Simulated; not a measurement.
# SrAlSiH: the cell at several levels of theory

The task here is to estimate one member of a computed series from the others.

The runs shown are made with an electronic-structure code. PAW datasets, plane waves, zero pressure. (Simulation; spin polarisation is off.)

### The cell

It is trigonal, P3m1 (No. 156); conventional cell a = 4.229 Å, c = 4.965 Å, 19.23 Å³ an atom. Near Sr stand 3 H at 2.50 Å; near Al stand 1 H at 1.75 Å and 3 Si at 2.49 Å; near Si stand 3 Al at 2.49 Å; near H stand 1 Al at 1.75 Å and 3 Sr at 2.50 Å.

The structure in full:

```
CELL_PARAMETERS angstrom
4.22939 0.00000 0.00000
-2.11470 3.66276 0.00000
0.00000 0.00000 4.96478
ATOMIC_POSITIONS crystal
Sr 0.00000 0.00000 0.00018
Al 0.66667 0.33333 0.46043
Si 0.33333 0.66667 0.55473
H 0.66667 0.33333 0.10765
```

Set-up of the first run:

File input.yaml:

```yaml
crystal:
  lattice:
    - [4.229390708, 0.0, 0.0]
    - [-2.114695354, 3.6627597956, 0.0]
    - [0.0, 0.0, 4.964784]
  atoms:
    - { symbol: Sr, position: [0.0, 0.0, 0.000185] }
    - { symbol: Al, position: [0.66666667, 0.33333333, 0.460426] }
    - { symbol: Si, position: [0.33333333, 0.66666667, 0.554735] }
    - { symbol: H, position: [0.66666667, 0.33333333, 0.107654] }
kpoints:
  mp_grid: { grid: [6, 6, 6] }
hamiltonian:
  xc: pbe
scf:
  occupations: { method: fermi_dirac, width: 0.02 }
relax:
  f_tol: 0.005
  cell: {}
```

Run with:

```bash
$ dft run input.yaml --threads 2 --pin off --max-ram 2211MiB --backend cpu --events-out ev --progress --plain --runs-dir out
```

Among the steps run: Relaxing with PBE; r2SCAN: cell and atoms; Relaxing with PBEsol; Relaxation with LDA; Relaxing with HSE06.

One of the session's tables, all rows but one given; the rest of the session is left out.

It belongs to the step «The cells side by side». 

| level | a (Å) | c (Å) | volume (Å³/atom) |
| --- | --- | --- | --- |
| PBE | 4.233 | 4.938 | 19.156 |
| r2SCAN | ? | ? | ? |
| PBEsol | 4.209 | 4.788 | 18.360 |
| LDA | 4.176 | 4.710 | 17.781 |
| HSE06 | 4.215 | 4.943 | 19.013 |

Q: Estimate the row for r2SCAN from the others.

As computed: a (Å): 4.219; c (Å): 4.967; volume (Å³/atom): 19.138. In the column «a (Å)» it lies between HSE06 (4.215) and PBE (4.233).

What this shows: From the start to the first minimum the volume moved by -0.4 %. The volume runs from LDA (least) to PBE (most), a spread of 7.7 %, or 2.5 % in length if all axes shared it alike. The meshes differ: PBE 6×6×6, r2SCAN 6×6×6, PBEsol 6×6×6, LDA 6×6×6, HSE06 6×6×4.

Wall times with 4 atoms in the input: PBE relaxation, 12 s; LDA relaxation, 15 s; PBEsol relaxation, 18 s; r2SCAN relaxation, 28 s; HSE06 relaxation, 4.2 min. They ran on 2 threads of Arm Neoverse V1. The times give a sense of scale, and aren't a controlled comparison. The hosts were shared, so the times are rough. The program was a development build.
